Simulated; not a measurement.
Geometry optimisation: input, command and trajectory.

```yaml
crystal:
  lattice:
    - [0.0273118927, 3.6688975828, 3.6415856901]
    - [3.6688975828, 0.0273118927, 3.6415856901]
    - [3.6962094754, 3.6962094754, 0.0]
  atoms:
    - { symbol: Hf, position: [0.5, 0.5, 0.5] }
    - { symbol: Hf, position: [0.75, 0.75, 0.75] }
    - { symbol: Zn, position: [0.125, 0.125, 0.125] }
    - { symbol: Zn, position: [0.625, 0.125, 0.125] }
    - { symbol: Zn, position: [0.125, 0.125, 0.625] }
    - { symbol: Zn, position: [0.125, 0.625, 0.125] }
basis:
  ecutwfc: 500
kpoints:
  mp_grid: { grid: [8, 8, 8] }
hamiltonian:
  xc: r2scan
scf:
  occupations: { method: gaussian, width: 0.1 }
output:
  forces: true
  stress: true
  eigenvalues: true
relax:
  adjacent_minimum: "off"
  f_tol: 0.008
  max_steps: 40
```

```bash
dft run input.yaml --threads 1 --pin off --max-ram 2560MiB --backend cpu --events-out ev --progress --plain --runs-dir out
```

Level of theory: DFT r2SCAN, scalar-relativistic, plane waves, PAW.

Of 5 frames 5 are shown, positions in Å and forces in eV/Å; the SCF threshold varies from step to step. The mark taken_back stands on steps that the optimiser undid.

```xyz
6
Lattice="0.0273 3.6689 3.6416 3.6689 0.0273 3.6416 3.6962 3.6962 0.0000" Properties=species:S:1:pos:R:3:forces:R:3 pbc="T T T" step=1 free_energy_over_end_meV_per_atom=0.00
Hf    3.6962    3.6962    3.6416    0.0000    0.0000    0.0117
Hf    5.5443    5.5443    5.4624    0.0000    0.0000   -0.0117
Zn    0.9241    0.9241    0.9104    0.0000    0.0000    0.0000
Zn    0.9377    2.7585    2.7312    0.0000    0.0000    0.0000
Zn    2.7722    2.7722    0.9104    0.0000    0.0000    0.0000
Zn    2.7585    0.9377    2.7312    0.0000    0.0000    0.0000
6
Lattice="0.0273 3.6689 3.6416 3.6689 0.0273 3.6416 3.6962 3.6962 0.0000" Properties=species:S:1:pos:R:3:forces:R:3 pbc="T T T" step=2 free_energy_over_end_meV_per_atom=0.00 taken_back
Hf    3.6962    3.6962    3.6448    0.0000    0.0000   -0.0150
Hf    5.5443    5.5443    5.4591    0.0000    0.0000    0.0150
Zn    0.9241    0.9241    0.9104    0.0000    0.0000    0.0000
Zn    0.9377    2.7585    2.7312    0.0000    0.0000    0.0000
Zn    2.7722    2.7722    0.9104    0.0000    0.0000    0.0000
Zn    2.7585    0.9377    2.7312    0.0000    0.0000    0.0000
6
Lattice="0.0273 3.6689 3.6416 3.6689 0.0273 3.6416 3.6962 3.6962 0.0000" Properties=species:S:1:pos:R:3:forces:R:3 pbc="T T T" step=3 free_energy_over_end_meV_per_atom=0.00
Hf    3.6962    3.6962    3.6416    0.0000    0.0000    0.0119
Hf    5.5443    5.5443    5.4624    0.0000    0.0000   -0.0119
Zn    0.9241    0.9241    0.9104    0.0000    0.0000    0.0000
Zn    0.9377    2.7585    2.7312    0.0000    0.0000    0.0000
Zn    2.7722    2.7722    0.9104    0.0000    0.0000    0.0000
Zn    2.7585    0.9377    2.7312    0.0000    0.0000    0.0000
6
Lattice="0.0273 3.6689 3.6416 3.6689 0.0273 3.6416 3.6962 3.6962 0.0000" Properties=species:S:1:pos:R:3:forces:R:3 pbc="T T T" step=4 free_energy_over_end_meV_per_atom=0.00 taken_back
Hf    3.6962    3.6962    3.6449    0.0000    0.0000   -0.0155
Hf    5.5443    5.5443    5.4591    0.0000    0.0000    0.0155
Zn    0.9241    0.9241    0.9104    0.0000    0.0000    0.0000
Zn    0.9377    2.7585    2.7312    0.0000    0.0000    0.0000
Zn    2.7722    2.7722    0.9104    0.0000    0.0000    0.0000
Zn    2.7585    0.9377    2.7312    0.0000    0.0000    0.0000
6
Lattice="0.0273 3.6689 3.6416 3.6689 0.0273 3.6416 3.6962 3.6962 0.0000" Properties=species:S:1:pos:R:3:forces:R:3 pbc="T T T" step=5 free_energy_over_end_meV_per_atom=0.00
Hf    3.6962    3.6962    3.6430    0.0000    0.0000    0.0001
Hf    5.5443    5.5443    5.4609    0.0000    0.0000   -0.0001
Zn    0.9241    0.9241    0.9104    0.0000    0.0000    0.0000
Zn    0.9377    2.7585    2.7312    0.0000    0.0000    0.0000
Zn    2.7722    2.7722    0.9104    0.0000    0.0000    0.0000
Zn    2.7585    0.9377    2.7312    0.0000    0.0000    0.0000
```

It took 5.8 min on 1 thread of Arm Neoverse V2, with other jobs on the host, peak memory 0.98 GiB.

Spin–orbit coupling is left out, which can shift energies with elements as heavy as these.